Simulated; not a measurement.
**Forms of ScTaN2: one energy to predict**

All numbers below come from an electronic-structure code, DFT PBE, scalar-relativistic, plane waves, PAW. All cells share a 420 eV cutoff and Γ-centred k meshes spaced at most about 0.3 Å⁻¹ (about 0.25 or finer for metals, 2π included). No spin polarisation.

These are static total energies at zero pressure. Rows are sorted by volume; energies count from the lowest form computed. Coordination counts N atoms around Sc and Ta (those within 1.25 times the shortest such distance or 1.15 times the sum of covalent radii). The table shows 5 of 8 forms computed.

| row | form | source | atoms | coordination | V (Å³/atom) | gap on mesh (eV) | ΔE (meV/atom) |
| --- | --- | --- | --- | --- | --- | --- | --- |
| 1 | P6_3/mmc | Materials Project | 8 | Sc 6, Ta 6 | 10.8 | 0 | 0 |
| 2 | I4_1/amd | invented | 8 | Sc 6, Ta 6 | 10.9 | 0 | 138 |
| 3 | P4/mmm | invented | 4 | Sc 6, Ta 6 | 10.9 | 0 | ? |
| 4 | R-3m | invented | 4 | Sc 6, Ta 6 | 10.9 | 0 | 123 |
| 5 | P-3m1 | invented | 4 | Sc 6, Ta 6 | 11.3 | 0 | 391 |

The cell of row 3:

```yaml
crystal:
  lattice:
    - [3.14345, 0.00000, 0.00000]
    - [0.00000, 3.14345, 0.00000]
    - [0.00000, 0.00000, 4.40577]
  atoms:
    - { symbol: Sc, position: [0.00000, 0.00000, 0.50000] }
    - { symbol: Ta, position: [0.50000, 0.50000, 0.00000] }
    - { symbol: N, position: [0.50000, 0.50000, 0.50000] }
    - { symbol: N, position: [0.00000, 0.00000, 0.00000] }
```

Q: Estimate the missing energy, and say where the row ranks.

A: 163 meV/atom, which puts it above row 2 and below row 5. Counting N atoms around Sc and Ta, row 3 and the lowest form (row 1) both have Sc 6, Ta 6.

Materials Project cells can be hypothetical, and an observed structure of this formula, if there is one, may be missing.

The k mesh leaves some 4 meV/atom of noise in the energy of each metallic cell. These runs have no spin–orbit coupling, which can matter for Ta. Cells relaxed within their symmetry can be saddle points. Some candidate types were left out of the draw beforehand, so a known form may be missing.
